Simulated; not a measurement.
# TaNi3: the effect of fixed moment

TaNi3:

```
Ta Ni
1.0
    -1.81350    1.81350    3.72750
     1.81350   -1.81350    3.72750
     1.81350    1.81350   -3.72750
Ta Ni
1 3
Direct
  0.00000 0.00000 0.00000
  0.50000 0.50000 0.00000
  0.25000 0.75000 0.50000
  0.75000 0.25000 0.50000
```

Alike in all runs:

- Program: an electronic-structure code
- Task: single point
- Functional: PBE
- Potentials or basis: built-in PAW
- Cutoff: 420 eV (not typed: the program's choice for these potentials)
- k mesh: 9 × 9 × 9
- Occupations: fermi-dirac, width 0.05 eV

Task: One run gave: energy over the lowest run 120.5 meV/atom; pressure 4.8 GPa. Which fixed moment did it use?
A. 6
B. 0
C. 0.8
D. 1.5
E. 2.2

Result: D.

```tsv
fixed moment	spin	starting moments	energy over the lowest run (meV/atom)	pressure (GPa)
0	collinear spin, program default start	-	0.0	2.4
0.8	collinear spin, ferromagnetic start	[0.0, 0.2666666667, 0.2666666667, 0.2666666667] μB	39.3	3.1
1.5	collinear spin, ferromagnetic start	[0.0, 0.5, 0.5, 0.5] μB	120.5	4.8
2.2	collinear spin, ferromagnetic start	[0.0, 0.7333333333, 0.7333333333, 0.7333333333] μB	216.1	7.1
3	collinear spin, ferromagnetic start	[0.0, 1.0, 1.0, 1.0] μB	351.7	9.9
3.8	collinear spin, ferromagnetic start	[0.0, 1.2666666667, 1.2666666667, 1.2666666667] μB	523.6	13.1
4.5	collinear spin, ferromagnetic start	[0.0, 1.5, 1.5, 1.5] μB	709.3	16.5
6	collinear spin, ferromagnetic start	[0.0, 2.0, 2.0, 2.0] μB	1201.1	25.3
```

Caveats: the total moment is fixed, so each spin has its own Fermi level; the thresholds are loose for stress.

Cost: 8 timed runs behind this (PBE single point; inputs of 4 atoms) needed 8 to 24 s of wall time each (median 14 s), on 2 threads of Arm Neoverse V1. Launch command: `dft run input.yaml --threads 2 --pin off --max-ram 5632MiB --backend cpu --events-out ev --progress --plain --runs-dir out`. The hosts were shared, so the times are rough. The program was a development build.
